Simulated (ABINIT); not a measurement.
# BaFeO3 (Pm-3m) in ABINIT: a series of runs

The runs below take BaFeO3 through relaxation of cell and atoms, single point, with PBEsol.

Everything below comes from runs of ABINIT 10.8.3 (patched build). Logs are shortened: lines on timing, memory, paths and dates and some standing lists are left out, and cuts for length are marked. The log counts tension as positive stress, the text compression.

**1. Starting point**

It takes space group Pm-3m (No. 221, cubic). Conventional cell: a = 4.020 Å, b = 4.020 Å, c = 4.020 Å, α = 90.00°, β = 90.00°, γ = 90.00°. Ba (site symmetry m-3m) is surrounded by 12 O at 2.84 Å. Fe (site symmetry m-3m) has 6 O at 2.01 Å as nearest neighbours. O (site symmetry 4/mmm) has 2 Fe at 2.01 Å as nearest neighbours.

**2. Relaxation of cell and atoms, PBEsol, collinear spin, ferromagnetic start**

Contents of run.abi:

```
pp_dirpath "./"
pseudos "Ba.upf, Fe.upf, O.upf"

acell 3*1.0
rprim
     7.5966990210     0.0000000000     0.0000000000
     0.0000000000     7.5966990210     0.0000000000
     0.0000000000     0.0000000000     7.5966990210
ntypat 3
znucl 56 26 8
natom 5
typat 1 2 3 3 3
chkprim 0
chksymtnons 0
tolsym 1.0e-6
xred
            0.0            0.0            0.0
            1/2            1/2            1/2
            1/2            0.0            1/2
            0.0            1/2            1/2
            1/2            1/2            0.0

ecut 45.0
ecutsm 0.5

kptopt 1
ngkpt 5 5 5
nshiftk 1
shiftk 0.0 0.0 0.0

ixc -116133

nband 28
occopt 3
tsmear 0.05 eV

nsppol 2
spinat
     0.0000000000     0.0000000000     0.0000000000
     0.0000000000     0.0000000000     3.0000000000
     0.0000000000     0.0000000000     0.0000000000
     0.0000000000     0.0000000000     0.0000000000
     0.0000000000     0.0000000000     0.0000000000

nstep 80
tolvrs 1.0e-12

iomode 3
prteig 0
prtebands 0
prtwf 0
prtden 0

ionmov 2
optcell 2
ntime 50
tolmxf 2.0e-5
dilatmx 1.08
```

Potentials or basis: PseudoDojo NC SR PBEsol v0.4.1 standard.

The run is started by

```console
mpirun --bind-to none -np 4 abinit run.abi > log 2>&1
```

run.abo:

```text
.Version 10.8.3 of ABINIT
 Symmetries : space group Pm -3 m (#221); Bravais cP (primitive cubic)
================================================================================
 Values of the parameters that define the memory need of the present run
     intxc =       0    ionmov =       2      iscf =       7    lmnmax =       6
     lnmax =       6     mgfft =      50  mpssoang =       3    mqgrid =    3001
     natom =       5  nloc_mem =       1    nspden =       2   nspinor =       1
    nsppol =       2      nsym =      48    n1xccc =    2501    ntypat =       3
    occopt =       3   xclevel =       2
       mpw =        7993          nfft =      125000          nkpt =          10
================================================================================
================================================================================

--------------------------------------------------------------------------------
------------- Echo of variables that govern the present computation ------------
--------------------------------------------------------------------------------
 -outvars: echo values of preprocessed input variables --------
            acell      1.0000000000E+00  1.0000000000E+00  1.0000000000E+00 Bohr
              amu      1.37327000E+02  5.58470000E+01  1.59994000E+01
          chkprim           0
      chksymtnons           0
          dilatmx      1.08000000E+00
             ecut      4.50000000E+01 Hartree
           ecutsm      5.00000000E-01 Hartree
           ionmov           2
              ixc     -116133
         kptrlatt        5    0    0      0    5    0      0    0    5
          kptrlen      3.79834951E+01
            natom           5
            nband          28
            ngfft          50      50      50
             nkpt          10
           nspden           2
           nsppol           2
            nstep          80
             nsym          48
            ntime          50
           ntypat           3
           occopt           3
          optcell           2
           prtden           0
        prtebands           0
           prteig           0
            prtwf           0
            rprim      7.5966990210E+00  0.0000000000E+00  0.0000000000E+00
                       0.0000000000E+00  7.5966990210E+00  0.0000000000E+00
                       0.0000000000E+00  0.0000000000E+00  7.5966990210E+00
          spgroup         221
           spinat      0.0000000000E+00  0.0000000000E+00  0.0000000000E+00
                       0.0000000000E+00  0.0000000000E+00  3.0000000000E+00
                       0.0000000000E+00  0.0000000000E+00  0.0000000000E+00
                       0.0000000000E+00  0.0000000000E+00  0.0000000000E+00
                       0.0000000000E+00  0.0000000000E+00  0.0000000000E+00
[... 779 lines left out ...]
 frms,max,avg= 0.0000000E+00 0.0000000E+00   0.000E+00  0.000E+00  0.000E+00 e/A
 length scales=  7.370791261380  7.370791261380  7.370791261380 bohr
              =  3.900454759199  3.900454759199  3.900454759199 angstroms
 Fermi (or HOMO) energy (hartree) =   0.28187   Average Vxc (hartree)=  -0.44690
 Magnetization (Bohr magneton)=  3.74115706E+00
 Total spin up =  2.38705785E+01   Total spin down =  2.01294215E+01
 Eigenvalues (hartree) for nkpt=  10  k points, SPIN UP:
 kpt#   1, nband= 28, wtk=  0.00800, kpt=  0.0000  0.0000  0.0000 (reduced coord)
  -3.02648   -1.78504   -1.78504   -1.78504   -0.64305   -0.38760   -0.34930   -0.34930
  -0.10005   -0.10005   -0.10005    0.13009    0.13009    0.13009    0.13924    0.13924
   0.13924    0.18621    0.18621    0.20269    0.20269    0.20269    0.24301    0.24301
   0.24301    0.44736    0.44736    0.53100
      occupation numbers for kpt#   1
   1.00000    1.00000    1.00000    1.00000    1.00000    1.00000    1.00000    1.00000
   1.00000    1.00000    1.00000    1.00000    1.00000    1.00000    1.00000    1.00000
   1.00000    1.00000    1.00000    1.00000    1.00000    1.00000    1.00000    1.00000
   1.00000    0.00000    0.00000    0.00000
 prteigrs : prtvol=0 or 1, do not print more k-points.

 Eigenvalues (hartree) for nkpt=  10  k points, SPIN DOWN:
 kpt#   1, nband= 28, wtk=  0.00800, kpt=  0.0000  0.0000  0.0000 (reduced coord)
  -2.90199   -1.65584   -1.65584   -1.65584   -0.64209   -0.37642   -0.33561   -0.33561
  -0.09847   -0.09847   -0.09847    0.13745    0.13745    0.13745    0.21776    0.21776
   0.21776    0.25543    0.25543    0.25543    0.26058    0.26058    0.26058    0.30018
   0.30018    0.45016    0.45016    0.54422
      occupation numbers for kpt#   1
   1.00000    1.00000    1.00000    1.00000    1.00000    1.00000    1.00000    1.00000
   1.00000    1.00000    1.00000    1.00000    1.00000    1.00000    1.00000    1.00000
   1.00000    1.00000    1.00000    1.00000    0.99999    0.99999    0.99999    0.00005
   0.00005    0.00000    0.00000    0.00000
 prteigrs : prtvol=0 or 1, do not print more k-points.

--- !EnergyTerms
iteration_state     : {dtset: 1, itime: 5, icycle: 1, }
comment             : Components of total free energy in Hartree
kinetic             :  9.66825227299692E+01
hartree             :  5.99348298265431E+01
xc                  : -3.66474188185764E+01
Ewald energy        : -1.33222803431773E+02
psp_core            :  6.60469569024209E+00
local_psp           : -1.85166913640452E+02
non_local_psp       : -1.10744923882770E+01
internal            : -2.02889580032324E+02
'-kT*entropy'       : -4.89551207385252E-04
total_energy        : -2.02890069583531E+02
total_energy_eV     : -5.52092004891143E+03
band_energy         : -1.66238414937064E+01
...

 Cartesian components of stress tensor (hartree/bohr^3)
  sigma(1 1)=  6.23593370E-09  sigma(3 2)=  0.00000000E+00
  sigma(2 2)=  6.23593372E-09  sigma(3 1)=  0.00000000E+00
  sigma(3 3)=  6.23593373E-09  sigma(2 1)=  0.00000000E+00

-Cartesian components of stress tensor (GPa)         [Pressure= -1.8347E-04 GPa]
- sigma(1 1)=  1.83467504E-04  sigma(3 2)=  0.00000000E+00
- sigma(2 2)=  1.83467504E-04  sigma(3 1)=  0.00000000E+00
- sigma(3 3)=  1.83467505E-04  sigma(2 1)=  0.00000000E+00

== END DATASET(S) ==============================================================
================================================================================

 -outvars: echo values of variables after computation  --------
            acell      7.3707912614E+00  7.3707912614E+00  7.3707912614E+00 Bohr
           etotal     -2.0289006958E+02
            fcart     -0.0000000000E+00 -0.0000000000E+00 -0.0000000000E+00
                      -0.0000000000E+00 -0.0000000000E+00 -0.0000000000E+00
                      -0.0000000000E+00 -0.0000000000E+00 -0.0000000000E+00
                      -0.0000000000E+00 -0.0000000000E+00 -0.0000000000E+00
                      -0.0000000000E+00 -0.0000000000E+00 -0.0000000000E+00
           strten      6.2359337034E-09  6.2359337208E-09  6.2359337312E-09
                       0.0000000000E+00  0.0000000000E+00  0.0000000000E+00
           xangst      0.0000000000E+00  0.0000000000E+00  0.0000000000E+00
                       1.9502273796E+00  1.9502273796E+00  1.9502273796E+00
                       1.9502273796E+00  0.0000000000E+00  1.9502273796E+00
                       0.0000000000E+00  1.9502273796E+00  1.9502273796E+00
                       1.9502273796E+00  1.9502273796E+00  0.0000000000E+00
             xred      0.0000000000E+00  0.0000000000E+00  0.0000000000E+00
                       5.0000000000E-01  5.0000000000E-01  5.0000000000E-01
                       5.0000000000E-01  0.0000000000E+00  5.0000000000E-01
                       0.0000000000E+00  5.0000000000E-01  5.0000000000E-01
                       5.0000000000E-01  5.0000000000E-01  0.0000000000E+00
 Calculation completed.
```

It took 4.3 min on 4 MPI ranks of Intel Xeon 6975P-C (Granite Rapids), shared host; peak memory 0.56 GiB.

Results:

| Quantity | Value |
| --- | --- |
| Free energy | -5520.9200 eV |
| Relaxed volume | 11.87 Å³/atom |
| Relaxed cell | a = 3.900 Å, b = 3.900 Å, c = 3.900 Å, α = 90.00°, β = 90.00°, γ = 90.00° |
| Space group after relaxing (to 0.05 Å) | Pm-3m (No. 221) |
| Energy gained by relaxing | 46.1 meV/atom |
| Ionic steps | 5 |
| Pressure after relaxing | 0.0 GPa |
| Band gap on the k mesh | none (metal or under the smearing width) |
| Net moment | 3.74 μB per cell |
| Site moments | Ba +0.01; Fe +3.04; O +0.20 μB |

The path:
| step | energy change (eV) | largest force (eV/Å) | pressure (GPa) | volume (Å³) |
| --- | --- | --- | --- | --- |
| 1 | 0.0000 | 0.0000 | -12.07 | 64.96 |
| 2 | -0.1479 | 0.0000 | -7.76 | 62.60 |
| 3 | -0.2286 | 0.0000 | 1.33 | 58.86 |
| 4 | -0.2306 | 0.0000 | -0.07 | 59.37 |
| 5 | -0.2306 | 0.0000 | 0.00 | 59.34 |

Final structure:
```xyz
5
Lattice="3.9005 0.0000 0.0000 0.0000 3.9005 0.0000 0.0000 0.0000 3.9005" Properties=species:S:1:pos:R:3 pbc="T T T"
Ba    0.0000    0.0000    0.0000
Fe    1.9502    1.9502    1.9502
O     1.9502    0.0000    1.9502
O     0.0000    1.9502    1.9502
O     1.9502    1.9502    0.0000
```

Caveat: this set's barium file shifts pressures by 1 GPa against other sets; this release of the barium file is off; a cell with one magnetic atom can't hold antiferromagnetic order, which such compounds often take; semilocal functionals often make such compounds metallic where correlation or magnetic order opens a gap, which also shifts bond lengths. Spin-orbit coupling is left out, which matters for the levels of Ba.

**3. Single point, PBEsol, collinear spin, ferromagnetic start (cell relaxed)**

Contents of run.abi:

```
pp_dirpath "./"
pseudos "Ba.upf, Fe.upf, O.upf"

acell 3*1.0
rprim
     7.3707912579     0.0000000000     0.0000000000
     0.0000000000     7.3707912579     0.0000000000
     0.0000000000     0.0000000000     7.3707912579
ntypat 3
znucl 56 26 8
natom 5
typat 1 2 3 3 3
xcart
     0.0000000000     0.0000000000     0.0000000000
     3.6853956289     3.6853956289     3.6853956289
     3.6853956289     0.0000000000     3.6853956289
     0.0000000000     3.6853956289     3.6853956289
     3.6853956289     3.6853956289     0.0000000000
chkprim 0
chksymtnons 0
tolsym 1.0e-6

ecut 1224.512381 eV

kptopt 1
ngkpt 5 5 5
nshiftk 1
shiftk 0.0 0.0 0.0

ixc -116133

nband 28
occopt 3
tsmear 0.05 eV

nsppol 2
spinat
     0.0000000000     0.0000000000     0.0000000000
     0.0000000000     0.0000000000     3.0000000000
     0.0000000000     0.0000000000     0.0000000000
     0.0000000000     0.0000000000     0.0000000000
     0.0000000000     0.0000000000     0.0000000000

nstep 100
tolvrs 1.0e-10

iomode 3
prtwf 0
prteig 0
prtebands 0
prtden 1
prtvha 1
prtvclmb 1
prtpot 1
```

Potentials or basis: PseudoDojo NC SR PBEsol v0.4.1 standard.

The run is started by

```console
mpirun --bind-to none -np 4 abinit run.abi > log 2>&1
```

Run time: 37 s. Hardware: 4 MPI ranks of Intel Xeon 6975P-C (Granite Rapids), shared host; peak memory 0.48 GiB.

Results (log left out):

| Item | Value |
| --- | --- |
| Free energy | -5520.9202 eV |
| Pressure | 0.0 GPa |
| Band gap on the k mesh | none (metal or under the smearing width) |
| Net moment | 3.74 μB per cell |
| Site moments | Ba +0.01; Fe +3.03; O +0.20 μB |
| Valence electrons inside the program's atomic spheres | Ba 5.25; Fe 13.85; O 6.13 |

Levels at points of the mesh, in eV from the Fermi level:
Spin up:
```csv
k point,band 20,band 21,band 22,band 23,band 24,band 25,band 26,band 27,band 28
"(0.00, 0.00, 0.00)",-2.15,-2.15,-2.15,-1.06,-1.06,-1.06,4.50,4.50,6.78
```
Spin down:
| k point | band 16 | band 17 | band 18 | band 19 | band 20 | band 21 | band 22 | band 23 | band 24 | band 25 |
| --- | --- | --- | --- | --- | --- | --- | --- | --- | --- | --- |
| (0.00, 0.00, 0.00) | -1.74 | -1.74 | -0.72 | -0.72 | -0.72 | -0.58 | -0.58 | -0.58 | 0.50 | 0.50 |

Caveat: this set's barium file shifts pressures by 1 GPa against other sets; this release of the barium file is off; a cell with one magnetic atom can't hold antiferromagnetic order, which such compounds often take; semilocal functionals often make such compounds metallic where correlation or magnetic order opens a gap, which also shifts bond lengths. The run has no spin-orbit coupling, so splittings on Ba are missing.
